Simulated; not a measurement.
**SrSn₂As₂: computed properties**

Theory: DFT PBEsol, scalar-relativistic, plane waves, PAW.

Cutoff 420 eV; k points 12×12×12 on the computed 5-atom cell (Γ-centred); Gaussian smearing, width 0.01 eV; no spin polarisation.

The structure is relaxed at this level of theory with its symmetry kept. Whether it is the stable form of this composition wasn't checked.

The structure is trigonal, space group R-3m (No. 166). The conventional cell has a = 4.214 Å, b = 4.214 Å, c = 26.448 Å, α = 90.00°, β = 90.00°, γ = 120.00°. Sr (site symmetry -3m) is surrounded by 6 As at 3.12 Å. Sn (site symmetry 3m) is surrounded by 3 As at 2.78 Å. As (site symmetry 3m) is surrounded by 3 Sn at 2.78 Å and 3 Sr at 3.12 Å.

- Volume per atom: 183.0 bohr³
- Formation energy from the elements' standard states (uncorrected): -0.558 eV/atom
- Kohn–Sham band gap: none (metal)
- Density of states at the Fermi level: 0.03 states/eV per cell (so small that it hangs on the mesh: a semimetal, or crossings between mesh points)
- Löwdin character within 0.5 eV of the Fermi level: Sn 5p 33 %, As 4p 28 %, Sn 5s 15 %, As 4s 8 %, unprojected 11 %
- Bader charges (e): Sr (1 in the cell) 1.32, Sn (2 in the cell) 0.46, As (2 in the cell) -1.12

The smearing is narrow for a metal on this mesh.

Cost: 1 run of about 11 core-minutes, on Arm Neoverse V1 (shared hosts).